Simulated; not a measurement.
Runs of the program on CaSi2. Symmetry: P-3m1, No. 164, trigonal system. Conventional cell: a = 3.850 Å, b = 3.850 Å, c = 5.200 Å, α = 90.00°, β = 90.00°, γ = 120.00°. Ca (site symmetry -3m) has 6 Si at 3.04 Å as nearest neighbours. Si (site symmetry 3m) is surrounded by 3 Si at 2.45 Å. Measurements of this composition are mostly on another form, of space group No. 166.

```csv
task,level,k mesh,cutoff (eV),smearing,atoms under strain,points for each segment of the path,mesh quality,gap on the mesh (eV),pressure (GPa),largest force (eV/Å)
elastic constants,LDA,6 × 6 × 4,420,fermi-dirac 0.05 eV,relaxed,-,not flagged,none,-4.2,-
single point,LDA,8 × 8 × 5,420,gaussian 0.05 eV,-,-,not flagged,none,(a),0.84
band structure,PBEsol0,4 × 4 × 3,420,fermi-dirac 0.05 eV,-,4,coarse,-,-2.8,0.98
band structure,PBE0,4 × 4 × 3,420,fermi-dirac 0.05 eV,-,4,coarse,-,-1.6,(b)
band structure,r2SCAN0,4 × 4 × 3,500,fermi-dirac 0.05 eV,-,4,coarse,-,-1.7,1.07
elastic constants,RPBE+D3(BJ),6 × 6 × 4,420,gaussian 0.01 eV,relaxed,-,not flagged,none,-14.4,-
```

Alike in all rows: potentials or basis built-in PAW; no spin polarisation; cell as given.

**Question.** Fill in the values left out.

**Answer.** (a) -4.8; (b) 0.99.

Caveats: some runs use coarse meshes; the PAW data sets come from PBE, with cores solved anew for the run's functional, which leaves a small shift of forces and pressure; the thresholds are loose for stress (some runs); the cell is more than 3 GPa from zero pressure, which shifts response properties (some runs); elastic constants of metals need much finer meshes, so these are rough (some runs); forces of over 1 eV/Å show positions far from the minimum, so gaps and moduli don't describe the material at rest (some runs); pairwise dispersion overbinds metals, which lowers pressure and volume (some runs).

A gap of «none» marks a metal or a gap under the smearing width.

Runs at the PBE level aren't shown here.

Wall-clock times with 3 atoms in the input: LDA single point, 0.64 s; LDA elastic-constant run, 11 s; RPBE+D3(BJ) elastic-constant run, 14 s; PBE0 band structure, 53 s; PBEsol0 band structure, 56 s; r2SCAN0 band structure, 97 s. They ran on 2 threads of Intel Xeon 6975P-C (Granite Rapids) or Intel Xeon Platinum 8488C (Sapphire Rapids). Launch command: `dft run input.yaml --threads 2 --pin off --max-ram 5632MiB --backend cpu --events-out ev --progress --plain --runs-dir out`. This isn't a like-for-like benchmark. The hosts were shared with other jobs. The program was a development build.
